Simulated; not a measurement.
Bulk crystal (AlN) after relaxation:

```cif
data_structure
_symmetry_space_group_name_H-M 'P6_3mc'
_symmetry_Int_Tables_number 186
_cell_length_a 3.1137
_cell_length_b 3.1137
_cell_length_c 4.9834
_cell_angle_alpha 90.000
_cell_angle_beta 90.000
_cell_angle_gamma 120.000
_cell_volume 41.84
loop_
_atom_site_label
_atom_site_type_symbol
_atom_site_symmetry_multiplicity
_atom_site_Wyckoff_symbol
_atom_site_fract_x
_atom_site_fract_y
_atom_site_fract_z
_atom_site_occupancy
Al1 Al 2 b 0.33333 0.66667 0.00151 1
N1 N 2 b 0.33333 0.66667 0.38349 1
```

Miller indices refer to the conventional cell of P6_3mc (No. 186), a = 3.114 Å, b = 3.114 Å, c = 4.983 Å, α = 90.00°, β = 90.00°, γ = 120.00°. The bulk's gap is 4.10 eV.

Level of theory: DFT PBEsol, scalar-relativistic, plane waves, PAW. Cutoff 420 eV, Gaussian smearing of 0.05 eV, no spin polarisation. A dipole correction acts along the normal.

This cut of an insulator is polar or leaves open shells, so the slab is metallic here; real surfaces compensate by reconstruction or adsorbates. On relaxing, some neighbouring planes pass each other, so their spacing turns negative.

A relaxed slab with low-index faces, about a nanometre thick, has these properties:

```
Surface energy (mean of both faces)   : 3.45 J/m²
Gap of the slab on the mesh           : none (metal or semimetal)
Work function                         : 4.95 eV (top), 6.16 eV (bottom)
Dipole of the slab along +c, per cell : 0.12 e·Å
```

**Question.** Which low-index plane was cut, and which atoms end it?

**Answer.** The (101) plane, with N in the top plane and N in the bottom one as cut, before relaxation. The planes from bottom to top: N, Al, Al, N, N, Al, Al, N, N, Al, Al, N, N, Al, Al, N, N, Al, Al, N.

Spin polarisation was left out, and a magnetic state may lie lower.

Wall time of the runs, where recorded: PBEsol cell relaxation (4 atoms), 13 s on one thread; PBEsol single point (2 runs, 4 to 20 atoms), 5 to 78 s each on 1 to 2 threads; PBEsol relaxation (20 atoms), 12 min on 2 threads. They ran on Arm Neoverse V2 or Intel Xeon 6975P-C (Granite Rapids). Launch command of the longest: `dft run input.yaml --threads 2 --pin off --max-ram 5120MiB --backend cpu --events-out ev --progress --plain --runs-dir out`. Each time covers all that its run computed. The hosts were shared with other jobs. The program was a development build.
